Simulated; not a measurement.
## How much does the functional matter for the cell of SrAg4Sb2?

The starting cell is an entry of the Crystallography Open Database, a measured cell (2012, 295 K):

```
Sr Ag Sb
1.0
     2.37020    1.36844    8.34300
    -2.37020    1.36844    8.34300
     0.00000   -2.73687    8.34300
Sr Ag Sb
1 4 2
Direct
  0.00000 0.00000 0.00000
  0.14193 0.14193 0.14193
  0.85807 0.85807 0.85807
  0.43502 0.43502 0.43502
  0.56498 0.56498 0.56498
  0.25457 0.25457 0.25457
  0.74543 0.74543 0.74543
```

Atoms and cell were relaxed at zero pressure with plane-wave PAW DFT (one set of PAW datasets, made under PBE, for all functionals; 420 eV, r2SCAN 500 eV; 7×7×7 Γ-centred mesh, fermi-dirac occupations of width 0.100 eV; no spin polarisation, no spin-orbit coupling, no dispersion correction), keeping the symmetry (R-3m, No. 166).

Q: How do the functionals compare with each other and with the entry?

A: The relaxed conventional cells:

```json
{"functional": "LDA", "a (Å)": "4.618", "c (Å)": "24.555", "volume (Å³/atom)": "21.59", "formation energy (eV/atom)": "-0.318"}
{"functional": "PBEsol", "a (Å)": "4.679", "c (Å)": "24.865", "volume (Å³/atom)": "22.45", "formation energy (eV/atom)": "-0.315"}
{"functional": "PBE", "a (Å)": "4.784", "c (Å)": "25.384", "volume (Å³/atom)": "23.95", "formation energy (eV/atom)": "-0.313"}
{"functional": "r2SCAN", "a (Å)": "4.746", "c (Å)": "25.360", "volume (Å³/atom)": "23.56", "formation energy (eV/atom)": "-0.361"}
{"functional": "the entry", "a (Å)": "4.740", "c (Å)": "25.029", "volume (Å³/atom)": "23.19", "formation energy (eV/atom)": "–"}
```

LDA gives the smallest volume and PBE the largest, 10.9 % more, the usual order, since LDA overbinds and PBE's gradient terms loosen the lattice. Against the entry's volume: LDA -6.9 %, PBEsol -3.2 %, PBE +3.3 %, r2SCAN +1.6 %; r2SCAN comes nearest. The formation energies span 0.05 eV an atom, lowest under r2SCAN.

Caveats: each relaxation keeps the start's symmetry, so a distorted cell may lie lower; computed cells are at 0 K with fixed nuclei, while the entry holds thermal expansion, often some tenths of a per cent in volume and more in soft crystals; formation energies are at zero smearing against the elements' usual phases under the same functional, gases as free molecules, uncorrected.

Timing: 5 timed runs behind this (inputs of 7 atoms) needed 32 to 60 s of wall time each (median 36 s), on 2 threads of AMD EPYC 9R45 (Zen 5). Launch command: `dft run input.yaml --threads 2 --pin off --max-ram 5632MiB --backend cpu --events-out ev --progress --plain --runs-dir out`. The hosts were shared with other jobs. The program was a development build.
